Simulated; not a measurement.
CuAu: the effect of functional

CuAu:

```
Au Cu
1.0
     2.75337    0.00000    0.00000
     0.00000    2.75337    0.00000
     0.00000    0.00000    3.60977
Au Cu
1 1
Direct
  0.00000 0.00000 0.00000
  0.50000 0.50000 0.50000
```

The cell isn't the ideal one: volume scaled by 0.94.

Alike in all runs:

| Item | Value |
| --- | --- |
| Program | unnamed code |
| Task | single point |
| Potentials or basis | all-electron LAPW, scalar-relativistic |
| Cutoff | 285 eV (chosen from the basis error) |
| Basis error allowed | 0.001 eV/atom |
| k mesh | 9 × 9 × 7 |
| Occupations | fermi-dirac, width 0.05 eV |
| Spin | no spin polarisation |

Problem. One run gave: pressure 11.2 GPa. Which functional did it use?
A. LDA
B. r2SCAN
C. PBEsol

Solution. B.

```tsv
functional	pressure (GPa)
LDA	1.4
PBEsol	7.2
r2SCAN	11.2
```

Wall times with 2 atoms in the input: LDA single point, 20 s; PBEsol single point, 24 s; r2SCAN single point, 29 s. They ran on one thread of Arm Neoverse V2. This isn't a like-for-like benchmark. The hosts were shared, and the program was a development build.
